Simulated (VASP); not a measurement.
# KF: on-the-fly training of a machine-learned force field

KF, Pm-3m (no. 221), 16 atoms in the cell. PBE, machine-learned force field (on-the-fly training); PAW potentials K_pv, F (PBE set).

Atoms in the training cell: 16; Temperature the field is meant for (K): 300; Ensemble of the training: NVT, Langevin, temperature ramp.

## Input

INCAR:
```
SYSTEM = KF
PREC = Normal ; ENCUT = 520
EDIFF = 1E-6 ; ISMEAR = 0
SIGMA = 0.05 ; ALGO = Normal
LREAL = Auto ; LASPH = .True.
NELM = 80 ; NELMIN = 4
LWAVE = .False. ; LCHARG = .False.
GGA = PE ; KPAR = 4
IBRION = 0 ; NSW = 3000
POTIM = 1.5 ; TEBEG = 150
TEEND = 390 ; ISYM = 0
MDALGO = 3 ; LANGEVIN_GAMMA = 10 10
ISIF = 2 ; RANDOM_SEED = 643075 0 0
ML_LMLFF = .True. ; ML_MODE = train
NWRITE = 0 ; ML_MCONF = 600
ML_MB = 1200
```

KPOINTS:
```
k-points
0
Monkhorst-Pack
  2 2 2
```

POSCAR:
```
KF
1.0
    6.517910000000      0.000000000000      0.000000000000
    0.000000000000      6.517910000000      0.000000000000
    0.000000000000      0.000000000000      6.517910000000
K F
8 8
Direct
   -0.007382103391     -0.012191260655     -0.002286269268
    0.003870368613      0.010457768203      0.501009891815
   -0.005087342297      0.492775779150      0.006892507912
    0.015048839671      0.502510946998      0.488646710396
    0.491178780878      0.014728823402      0.001867614992
    0.484054997607     -0.000770457335      0.489292034041
    0.494207148358      0.495507708852     -0.006566338335
    0.505094072827      0.499419268091      0.494574046668
    0.253770882015      0.257639154027      0.234875304770
    0.247636695262      0.240971823581      0.748406036062
    0.238130378479      0.750190463453      0.249651246418
    0.247198447807      0.740353412320      0.746352907630
    0.739953875690      0.237524754903      0.252069243661
    0.739787984757      0.260773049347      0.756596479447
    0.731609288630      0.752505056401      0.239858252468
    0.750304305093      0.750401650154      0.731695698883
```

Commands:
```
cat potpaw_PBE.64/K_pv/POTCAR potpaw_PBE.64/F/POTCAR > POTCAR
# POSCAR: the crystal's sites, moved at random by about 0.06 A along each axis
mpirun -np 4 vasp_std > vasp.out
cp ML_ABN ../ML_AB.train
```

## Result

- MD steps with a DFT calculation: 84
- MD steps: 3000
- Force error on the training data while learning (meV/Å): 8.3
- Energy error on the training data while learning (meV/atom): 0.070
- Last threshold of the force error (eV/Å): 0.0063

Errors on the training data as learning went on:

| MD step | Energy (meV/atom) | Forces (meV/Å) | Stress (kbar) |
|---|---|---|---|
| 1 | 2.009 | 7.7 | 20.89 |
| 3 | 0.015 | 26.5 | 0.04 |
| 5 | 0.042 | 28.1 | 0.06 |
| 7 | 0.013 | 17.5 | 0.08 |
| 9 | 0.011 | 8.6 | 0.06 |
| 11 | 0.031 | 9.1 | 0.06 |
| 50 | 0.045 | 8.8 | 0.07 |
| 389 | 0.050 | 8.3 | 0.13 |
| 838 | 0.075 | 7.9 | 0.13 |
| 1555 | 0.079 | 8.1 | 0.13 |
| 2033 | 0.069 | 8.4 | 0.13 |
| 2157 | 0.063 | 8.2 | 0.13 |
| 2363 | 0.067 | 8.2 | 0.13 |
| 2599 | 0.066 | 8.3 | 0.13 |

DFT calculations in each fifth of the run: 26, 9, 9, 26, 14.

ML_LOGFILE:
```
ML_LOGFILE 0.2.5

* MEMORY INFORMATION ********************

Estimated memory consumption for ML force field generation (MB):

Persistent allocations for force field  :    259.1
|
|-- CMAT for basis  :     49.7
|-- SINV for basis  :     12.5
|-- FMAT for basis  :    167.0
|-- DESC for basis  :      5.8
|-- DESC product matrix  :      6.4

Persistent allocations for ab initio data     :      1.0
|
|-- Ab initio data  :      0.9
|-- Ab initio data (new)  :      0.0

Temporary allocations for sparsification  :     86.8
|
|-- SVD matrices  :     86.7

Other temporary allocations  :     39.9
|
|-- Descriptors  :      6.4
|-- Regression  :     28.6
|-- Prediction  :      4.9

Total memory consumption  :    399.1

********************

* MACHINE LEARNING SETTINGS ********************

General settings
------------------------------------------------------------
Machine learning operation mode in strings (supertag)  :         train (I) ML_MODE
Machine learning operation mode  :             0     ML_ISTART
Machine learning force field type  :        kernel     ML_TYPE
Controls the verbosity of the output at each MD step when machine learning is used  :             1     ML_OUTPUT_MODE
[... 435 lines left out ...]

Program part                                         system clock (sec)       cpu time (sec)
---------------------------------------------------|--------------------|-------------------
Setup (file I/O, parameters,...)                   |              0.440 |              0.367
Descriptor and design matrix                       |             13.136 |             11.585
Sparsification of configurations                   |              0.854 |              0.744
Regression                                         |              2.132 |              1.956
Prediction                                         |             63.187 |             56.701
---------------------------------------------------|--------------------|-------------------
TOTAL                                              |             79.748 |             71.353

********************
```

Limits: this is another structure than the stable one of the compound; these errors are on the data that the field was fitted to, not on fresh structures.

VASP 6.6.1 took 1450 s on 4 cores (Intel Xeon Platinum 8259CL @ 2.50GHz (Skylake/Cascade Lake)), a shared host.
